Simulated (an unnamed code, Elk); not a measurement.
**In: Fourier components of the all-electron density**

```
In
1.0
    -1.62615    1.62615    2.47395
     1.62615   -1.62615    2.47395
     1.62615    1.62615   -2.47395
In
1
Direct
  0.00000 0.00000 0.00000
```

The cell is COD entry 9017523, as deposited and not checked against the literature; nothing was relaxed.

Spin–orbit coupling is left out, though it moves levels of the heavy atoms by tenths of an eV or more.

Method: DFT, PBE, all-electron APW+lo, Dirac cores, scalar-relativistic bands (Elk 11.2.3 with local patches).

Sampling and basis: a Γ-centred 12×12×12 k mesh, Fermi–Dirac smearing of 0.0544 eV, R·Kmax = 8 on the mean sphere radius, lmax = 10, no spin polarisation; the unnamed code's LAPW agrees with Elk's plain run of this crystal in finding no gap (where the two part, Elk's levels and gaps are left out).

|F| is in electrons for the cell listed above (1 atom), for atoms at rest (no thermal factor, no anomalous dispersion); h k l refer to that cell's reciprocal vectors, one member of each set of equal d and |F|.

Task: List the first reflections with d and |F|.

Result: 
```csv
h k l,count,d (Å),sin θ/λ (1/Å),F modulus (e)
1 0 0,8,2.7178,0.184,40.52
1 1 -1,2,2.4739,0.202,39.43
0 0 1,4,2.2997,0.217,38.52
1 1 0,8,1.6844,0.297,34.19
1 -1 1,4,1.6261,0.307,33.65
1 2 -1,8,1.4710,0.340,32.02
1 -2 0,16,1.3954,0.358,31.14
0 2 0,8,1.3589,0.368,30.69
2 2 -2,2,1.2370,0.404,29.08
2 -2 0,4,1.1499,0.435,27.82
0 3 -2,16,1.0909,0.458,26.92
2 2 -3,8,1.0894,0.459,26.89
2 -1 1,8,1.0590,0.472,26.41
1 -3 1,8,1.0427,0.480,26.15
2 -2 -1,8,1.0285,0.486,25.92
3 1 -3,8,0.9845,0.508,25.19
2 0 1,16,0.9497,0.526,24.61
3 2 -2,8,0.9467,0.528,24.56
0 3 -3,8,0.9059,0.552,23.85
3 -2 0,16,0.8874,0.563,23.53
```

Task: What is F(000)?

Result: The number of electrons in the cell, 49.

Wall time: unnamed code, 22 s, on one thread (processor not recorded). The unnamed code was a development build.
